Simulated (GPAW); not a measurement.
# Tl2S (P-3m1) in GPAW: convergence with bands over the usual count

Aim: find how far bands over the usual count must go before the results for Tl2S settle, at PBE. This setting moves, with any that are tied to it; all else stays.

The COD entry that gives the cell may itself be a prediction, so a difference from it is no test against experiment.

All numbers are computed with GPAW 26.7.0; they aren't measurements. Logs are shortened: lines on timing, memory, paths and dates and some standing lists are left out, and cuts for length are marked. The log counts tension as positive stress, the text compression.

**1. The crystal as given**

Symmetry: P-3m1, No. 164, trigonal system. The conventional cell has a = 4.050 Å, b = 4.050 Å, c = 6.063 Å, α = 90.00°, β = 90.00°, γ = 120.00°. Tl (site symmetry 3m) is surrounded by 3 S at 2.87 Å. Around S (site symmetry -3m) lie 6 Tl at 2.87 Å.

The cell comes from a database or a generator and needn't be the stable form of this composition.

**2. With bands over the usual count 0.72**

The input, run.py:

```python
from ase.dft.bandgap import bandgap
from ase.io import read, write
from ase.units import GPa
from gpaw import GPAW, PW

atoms = read('Tl2S.xyz')

calc = GPAW(mode=PW(600),
            xc='PBE',
            kpts={'size': (5, 5, 3), 'gamma': True},
            occupations={'name': 'fermi-dirac', 'width': 0.05},
            nbands=20,
            convergence={'density': 1e-05, 'energy': 1e-05},
            maxiter=100,
            txt='gpaw.txt')
atoms.calc = calc
energy = atoms.get_potential_energy()
forces = atoms.get_forces()
stress = atoms.get_stress()
calc.write('gs.gpw')
write('result.traj', atoms)
print(f'Energy: {energy:.6f} eV')
print('Forces (eV/A):')
print(forces.round(4))
print('Stress (GPa):', (stress / GPa).round(3))
print('Fermi level:', round(calc.get_fermi_level(), 4), 'eV')
print(f'Gap: {bandgap(calc)[0]:.4f} eV, direct: {bandgap(calc, direct=True)[0]:.4f} eV')
```

The input, Tl2S.xyz:

```xyz
3
Lattice="4.0500000000 0.0000000000 0.0000000000 -2.0250000000 3.5074028853 0.0000000000 0.0000000000 0.0000000000 6.0633333333" Properties=species:S:1:pos:R:3 pbc="T T T"
Tl     2.0250000002      1.1691342950      1.6625660000
Tl    -0.0000000002      2.3382685903      4.4007673333
S      0.0000000000      0.0000000000      0.0000000000
```

Potentials or basis: GPAW PAW data sets (gpaw-data 1.2.1), pw.

Launch:

```
OMP_NUM_THREADS=1 python run.py
```

gpaw.txt:

```text
__  _  _
 | _ |_)|_||  |
 |__||  | ||/\| - 26.7.0

Input parameters:
  mode=PW(ecut=600.0),
  convergence={'density': 1e-05, 'energy': 1e-05},
  kpts=MonkhorstPack(size=(5, 5, 3), gamma=True),
  maxiter=100,
  nbands=20,
  occupations=Occupations(name='fermi-dirac', width=0.05),
  xc=XC(name='PBE')

Diagonalizing LCAO Hamiltonian
Converting LCAO to pw mode

         Tl

             Tl

       S

Atoms  # Å, Bohr magnetons
|   | symbol |         x |        y |        z |    initial magnetic moments |
|---|--------|-----------|----------|----------|-----------------------------|
| 0 |     Tl |  2.025000 | 1.169134 | 1.662566 | ( 0.0000,  0.0000,  0.0000) |
| 1 |     Tl | -0.000000 | 2.338269 | 4.400767 | ( 0.0000,  0.0000,  0.0000) |
| 2 |      S |  0.000000 | 0.000000 | 0.000000 | ( 0.0000,  0.0000,  0.0000) |

Unit cell  # Å
| periodic |         x |        y |        z |  lengths |     angles |
|----------|-----------|----------|----------|----------|------------|
|      yes |  4.050000 | 0.000000 | 0.000000 | 4.050000 |  90.000000 |
|      yes | -2.025000 | 3.507403 | 0.000000 | 4.050000 |  90.000000 |
|      yes |  0.000000 | 0.000000 | 6.063333 | 6.063333 | 120.000000 |

Number of symmetries: 12
Symmetry operations  # r_c * U_cc + t_c -> r_c
|    | kind |            matrix            |
|----|------|------------------------------|
|  0 |  σ   |  1, 1, 0,  0,-1, 0,  0, 0, 1 |
|  1 |  S6  |  1, 1, 0, -1, 0, 0,  0, 0,-1 |
|  2 |  E   |  1, 0, 0,  0, 1, 0,  0, 0, 1 |
|  3 |  C2  |  1, 0, 0, -1,-1, 0,  0, 0,-1 |
|  4 |  C2  |  0, 1, 0,  1, 0, 0,  0, 0,-1 |
|  5 |  C3  |  0, 1, 0, -1,-1, 0,  0, 0, 1 |
|  6 |  S6  |  0,-1, 0,  1, 1, 0,  0, 0,-1 |
|  7 |  σ   |  0,-1, 0, -1, 0, 0,  0, 0, 1 |
|  8 |  σ   | -1, 0, 0,  1, 1, 0,  0, 0, 1 |
|  9 |  i   | -1, 0, 0,  0,-1, 0,  0, 0,-1 |
| 10 |  C3  | -1,-1, 0,  1, 0, 0,  0, 0, 1 |
| 11 |  C2  | -1,-1, 0,  0, 1, 0,  0, 0,-1 |

BZ-sampling:
  Number of BZ points: 75
  Number of IBZ points: 12

  Monkhorst-Pack size: [5, 5, 3]
  Monkhorst-Pack shift: [0, 0, 0]

K-points  # in reciprocal-cell coordinates
|     |                                coordinates |     weight |
|-----|--------------------------------------------|------------|
|   0 | (  0.00000000,   0.00000000,   0.00000000) | 0.01333333 |
|   1 | (  0.00000000,   0.00000000,   0.33333333) | 0.02666667 |
|   2 | (  0.20000000,   0.00000000,  -0.33333333) | 0.08000000 |
|   3 | (  0.20000000,   0.00000000,   0.00000000) | 0.08000000 |
|   4 | (  0.20000000,   0.00000000,   0.33333333) | 0.08000000 |
|   5 | (  0.40000000,  -0.20000000,   0.00000000) | 0.08000000 |
|   6 | (  0.40000000,  -0.20000000,   0.33333333) | 0.16000000 |
|   7 | (  0.40000000,   0.00000000,  -0.33333333) | 0.08000000 |
|   8 | (  0.40000000,   0.00000000,   0.00000000) | 0.08000000 |
|   9 | (  0.40000000,   0.00000000,   0.33333333) | 0.08000000 |
| ... |                                            |            |
|  11 | (  0.40000000,   0.40000000,   0.33333333) | 0.16000000 |

Plane wave coefficients: 2896
Cutoff: 600.0 eV

Spin-components: 1 (collinear spins)
Bands:           20
Projectors:      17
Spin-degeneracy: 2
Datatype:        complex128

Parallelization:
  kpt:    1
  domain: 1
  band:   1

Density:
  Valence electrons: 32.0
  Components: 1
  Grid points: [24 24 35]
  Charge: 0.0  # |e|

Potential:
  Grid points: [24 24 35]

species:
  Tl:
    name:    Thallium
    Z:       81.0
    valence: 13
    core:    68
    charge:  0.0  # [|e|]
    compensation charges:
      type: gauss
      rc: 0.38  # [Å]
      lmax: 2
    cutoffs:
      filter: 2.11  # [Å]
      core: 2.55  # [Å]
    projectors
    | kind |    occ | energy [eV] | rcut [Å] |
    |------|--------|-------------|----------|
    |   6s |  2.000 |      -9.493 |    1.212 |
    |   6p |  1.000 |      -2.379 |    1.270 |
    |   5d | 10.000 |     -15.517 |    1.191 |
    |    s |        |      17.718 |    1.212 |
    |    p |        |      24.832 |    1.270 |
    |    d |        |      11.695 |    1.191 |

    Using partial waves for Tl as LCAO basis

  S:
    name:    Sulfur
    Z:       16.0
    valence: 6
    core:    10
    charge:  0.0  # [|e|]
    compensation charges:
      type: gauss
      rc: 0.24  # [Å]
      lmax: 2
    cutoffs:
      filter: 1.77  # [Å]
      core: 1.66  # [Å]
    projectors
    | kind |    occ | energy [eV] | rcut [Å] |
    |------|--------|-------------|----------|
    |   3s |  2.000 |     -17.254 |    0.974 |
    |   3p |  4.000 |      -7.008 |    0.979 |
    |    s |        |       9.957 |    0.974 |
    |    p |        |      20.203 |    0.979 |
    |    d |        |       0.000 |    0.900 |

    Using partial waves for S as LCAO basis

Reference energy: -1110947.580441  # eV

eigensolver:
  PPCG
  Converge bands: occupied
  niter=2

density mixing:
  MSR1-Mixer
  Pratt-step length: 0.05
  Maximum mixing coefficient: 0.75
  Old densities: 10
  SVD Regularization: 0.005
  Good broyden scale: 1.0
  Trust region scale: 1.0
  Backstep threshold: 4.0
  History deletion threshold: 6.0
  Fourier metric: weight=20.0, sigma=0.015

occupation numbers:
  Fermi-Dirac:
    width: 0.0500  # eV

poisson solver:
  ecut: 4800.0  # eV

xc functional:
  name: PBE with 2 nearest neighbor stencil

convergence criteria:
- Maximum integral of absolute [dens]ity change: 1e-05 electrons / valence electron
- Maximum [total energy] change in last 3 cyles: 1e-05 eV / valence electron
- Maximum integral of absolute [eigenst]ate change: 4e-08 eV^2 / valence electron
maximum number of iterations: 100

SCF iterations
|iter     | |      energy | eigst |  dens |
|---------|-|-------------|-------|-------|
|iter:   1| |  -10.548143 | -0.41 |       |
|iter:   2| |  -10.404314 | -1.99 | -1.30 |
|iter:   3| |  -10.023744 | -1.67 | -1.35 |
|iter:   4| |  -10.023900 | -2.91 | -1.80 |
|iter:   5| |  -10.024939 | -3.44 | -2.16 |
|iter:   6| |  -10.024980 | -4.30 | -2.63 |
|iter:   7| |  -10.025022c| -5.52 | -3.34 |
|iter:   8| |  -10.025026c| -6.47 | -3.82 |
|iter:   9| |  -10.025026c| -7.70c| -4.76 |
|iter:  10| |  -10.025026c| -7.74c| -5.16c|

Converged in 10 steps
Energy contributions relative to reference atoms: (reference = -1110947.580441)

Energy contributions:
  Kinetic:          23.099051
  Coulomb:         -22.215551
  Zero:              0.203468
  External:          0.000000
  Xc:              -11.110179
  Entropy:          -0.003632
  Spinorbit:         0.000000
  ----------------------------
  Free energy:     -10.026842
  Extrapolated:    -10.025026

dipole moment: (-6.503814, -11.264936, -19.473971)  # |e|*Ang

Fermi level: 5.846
Eigenvalues  # (at kpt = [0.000, 0.000, 0.000])
| band index |      eig [eV] | occ [0-2] |
|------------|---------------|-----------|
|          0 |        -7.504 |     2.000 |
|        ... |               |           |
|          7 |        -5.478 |     2.000 |
|          8 |        -5.478 |     2.000 |
|          9 |        -5.385 |     2.000 |
|         10 |        -5.385 |     2.000 |
|         11 |        -0.710 |     2.000 |
|         12 |        -0.552 |     2.000 |
|         13 |         4.015 |     2.000 |
|         14 |         4.015 |     2.000 |
|         15 |         6.433 |     0.000 |
|         16 |         6.572 |     0.000 |
|         17 |         9.663 |     0.000 |
|         18 |         9.663 |     0.000 |
|         19 |        12.898 |     0.000 |

No gap
No difference between direct/indirect transitions

Forces  # eV/Ang
|        x |       y |        z |
|----------|---------|----------|
|  0.00000 | 0.00000 |  0.17119 |  # Tl   0
| -0.00000 | 0.00000 | -0.17119 |  # Tl   1
|  0.00000 | 0.00000 |  0.00000 |  # S    2

Stress tensor  # eV/Ang^3
|         x |         y |         z |
|-----------|-----------|-----------|
| -0.023222 |  0.000000 |  0.000000 |
|  0.000000 | -0.023222 | -0.000000 |
|  0.000000 | -0.000000 | -0.016461 |

# Writing to gs.gpw (mode='')
```

Wall time 12 s (1 thread of Arm Neoverse V2, shared host); peak memory 0.17 GiB.

Results:

| Quantity | Value |
| --- | --- |
| Free energy | -10.0268 eV |
| Pressure | 3.4 GPa |
| Largest force | 0.171 eV/Å |
| Band gap on the k mesh | none (metal or under the smearing width) |

**3. With bands over the usual count 0.8**

Edit run.py of step 2 so:

```diff
@@ -11,3 +11,3 @@
             occupations={'name': 'fermi-dirac', 'width': 0.05},
-            nbands=20,
+            nbands=22,
             convergence={'density': 1e-05, 'energy': 1e-05},
```

Tl2S.xyz is that of step 2.

Potentials or basis: GPAW PAW data sets (gpaw-data 1.2.1), pw.

Launch:

```
OMP_NUM_THREADS=1 python run.py
```

Wall time 13 s (1 thread of Arm Neoverse V2, shared host); peak memory 0.17 GiB.

The run converged. Its results:

```
Free energy            : -10.0268 eV
Pressure               : 3.4 GPa
Largest force          : 0.171 eV/Å
Band gap on the k mesh : none (metal or under the smearing width)
```

**4. With bands over the usual count 0.9**

Edit run.py of step 3 so:

```diff
@@ -11,3 +11,3 @@
             occupations={'name': 'fermi-dirac', 'width': 0.05},
-            nbands=22,
+            nbands=25,
             convergence={'density': 1e-05, 'energy': 1e-05},
```

Tl2S.xyz is that of step 3.

Launch:

```
OMP_NUM_THREADS=1 python run.py
```

It took 15 s on 1 thread of Arm Neoverse V2, shared host; peak memory 0.17 GiB.

Results (log left out):

- Free energy: -10.0268 eV
- Pressure: 3.4 GPa
- Largest force: 0.171 eV/Å
- Band gap on the k mesh: none (metal or under the smearing width)

**5. With bands over the usual count 1**

Edit run.py of step 4 so:

```diff
@@ -11,3 +11,3 @@
             occupations={'name': 'fermi-dirac', 'width': 0.05},
-            nbands=25,
+            nbands=27,
             convergence={'density': 1e-05, 'energy': 1e-05},
```

Tl2S.xyz is that of step 4.

Launch:

```
OMP_NUM_THREADS=1 python run.py
```

Run time: 16 s. Hardware: 1 thread of Arm Neoverse V2, shared host; peak memory 0.18 GiB.

The run converged. Its results:

| Quantity | Value |
| --- | --- |
| Free energy | -10.0268 eV |
| Pressure | 3.4 GPa |
| Largest force | 0.171 eV/Å |
| Band gap on the k mesh | none (metal or under the smearing width) |

**6. With bands over the usual count 1.3**

Edit run.py of step 5 so:

```diff
@@ -11,3 +11,3 @@
             occupations={'name': 'fermi-dirac', 'width': 0.05},
-            nbands=27,
+            nbands=36,
             convergence={'density': 1e-05, 'energy': 1e-05},
```

Tl2S.xyz is that of step 5.

Potentials or basis: GPAW PAW data sets (gpaw-data 1.2.1), pw.

Launch:

```
OMP_NUM_THREADS=1 python run.py
```

Run time: 21 s. Hardware: 1 thread of Arm Neoverse V2, shared host; peak memory 0.18 GiB.

It converged, with:

| Quantity | Value |
| --- | --- |
| Free energy | -10.0268 eV |
| Pressure | 3.4 GPa |
| Largest force | 0.171 eV/Å |
| Band gap on the k mesh | none (metal or under the smearing width) |

**7. With bands over the usual count 1.7**

Edit run.py of step 6 so:

```diff
@@ -11,3 +11,3 @@
             occupations={'name': 'fermi-dirac', 'width': 0.05},
-            nbands=36,
+            nbands=46,
             convergence={'density': 1e-05, 'energy': 1e-05},
```

Tl2S.xyz is that of step 6.

Launch:

```
OMP_NUM_THREADS=1 python run.py
```

Run time: 26 s. Hardware: 1 thread of Arm Neoverse V2, shared host; peak memory 0.19 GiB.

Results (log left out):

* Free energy: -10.0268 eV
* Pressure: 3.4 GPa
* Largest force: 0.171 eV/Å
* Band gap on the k mesh: none (metal or under the smearing width)

**8. With bands over the usual count 2.5**

Edit run.py of step 7 so:

```diff
@@ -11,3 +11,3 @@
             occupations={'name': 'fermi-dirac', 'width': 0.05},
-            nbands=46,
+            nbands=68,
             convergence={'density': 1e-05, 'energy': 1e-05},
```

Tl2S.xyz is that of step 7.

Launch:

```
OMP_NUM_THREADS=1 python run.py
```

Wall time 40 s (1 thread of Arm Neoverse V2, shared host); peak memory 0.2 GiB.

It converged, with:

```
Free energy            : -10.0268 eV
Pressure               : 3.4 GPa
Largest force          : 0.171 eV/Å
Band gap on the k mesh : none (metal or under the smearing width)
```

**9. The series at a glance**

| bands over the usual count | energy less the tightest run, at zero smearing (meV/atom) | SCF cycles | CPU time (s) | peak memory (GiB) |
| --- | --- | --- | --- | --- |
| 0.72 | 0.00 | 10 | 12 | 0.17 |
| 0.8 | 0.00 | 10 | 13 | 0.17 |
| 0.9 | 0.00 | 10 | 15 | 0.17 |
| 1 | 0.00 | 10 | 16 | 0.18 |
| 1.3 | 0.00 | 10 | 21 | 0.18 |
| 1.7 | 0.00 | 10 | 26 | 0.19 |
| 2.5 | 0.00 | 10 | 40 | 0.2 |

Against the tightest run, the energy stays within 1 meV/atom from 0.72 on. The tightest run that finished is the yardstick and may itself not be fully converged.
